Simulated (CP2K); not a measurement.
**CsI: band structure with r2SCAN**

Crystal: CsI.

```
Cs I
1.0
     4.56670    0.00000    0.00000
     0.00000    4.56670    0.00000
     0.00000    0.00000    4.56670
Cs I
1 1
Cartesian
  0.0000 0.0000 0.0000
  2.2833 2.2833 2.2833
```

```yaml
Program: CP2K 2026.2
Task: band structure
Functional: r2SCAN
Potentials_or_basis: POTENTIAL_UZH Cs GTH-SCAN-q9, I GTH-SCAN-q7; TZVP-MOLOPT-SCAN-GTH basis
Density_cutoff: 9184 eV
k_mesh: 6 × 6 × 6
Occupations: fermi-dirac, width 0.05 eV
Spin: no spin polarisation
SCF_solver: diagonalisation with k points
Quickstep_method: GPW
EPS_DEFAULT: 1.0E-9
EPS_SCF: 1.0E-6
MAX_SCF: 100
SCF_GUESS: ATOMIC
k_points_reduced_by_the_point_group: yes
Mesh_centred_on_Gamma: yes
CHOLESKY: OFF
EPS_EIGVAL: 1.0E-7
MIXING_METHOD: BROYDEN_MIXING
MIXING_ALPHA: 0.4
NBUFFER: 8
NGRIDS: 5
Basis_sets: Cs TZVP-MOLOPT-SCAN-GTH-q9, I TZVP-MOLOPT-SCAN-GTH-q7
Potentials: Cs GTH-SCAN-q9 of POTENTIAL_UZH, I GTH-SCAN-q7 of POTENTIAL_UZH
ADDED_MOS: "[10]"
Points_a_segment_of_the_path_NPOINTS: 10
Bands_added_on_the_path: 4
REL_CUTOFF_Ry: 60 Ry
MIXING_BETA_1/bohr: 1.5 1/bohr
CUTOFF_of_the_grids: 675 Ry
```

- Pressure: 0.5 GPa
- Band gap on the k mesh: 4.56 eV, indirect (least direct gap 4.65 eV)
- Band gap along the path: 4.56 eV, indirect (least direct gap 4.65 eV)
- Mulliken charges: Cs +0.59; I -0.59 e

Levels at the corners of the path, in eV from the valence-band top:
```
point  band 5  band 6  band 7  band 8  band 9  band 10  band 11  band 12
    Γ   -7.35   -0.09   -0.09   -0.09    4.56     4.86     4.86     8.67
    X   -7.28   -1.55   -0.24   -0.24    5.84     7.21     7.33     8.77
    M   -7.24   -0.87   -0.87    0.00    4.78     5.69     7.01     7.01
    Γ   -7.35   -0.09   -0.09   -0.09    4.56     4.86     4.86     8.67
    R   -7.60   -1.31   -1.31   -1.31    7.83     7.83     7.83     8.52
    X   -7.28   -1.55   -0.24   -0.24    5.84     7.21     7.33     8.77
    M   -7.24   -0.87   -0.87    0.00    4.78     5.69     7.01     7.01
    R   -7.60   -1.31   -1.31   -1.31    7.83     7.83     7.83     8.52
```

Run time: 17 s on 2 threads of AMD EPYC 9R14 (Zen 4), with other jobs on the host, peak memory 0.47 GiB.

Caveat: Mulliken charges move with the basis; spin-orbit coupling is left out, which moves the levels of the heavy elements; the basis of atomic orbitals isn't converged, which shifts pressures, moduli and gaps. r2SCAN opens gaps a little over a GGA but as a rule still falls short of measured ones.
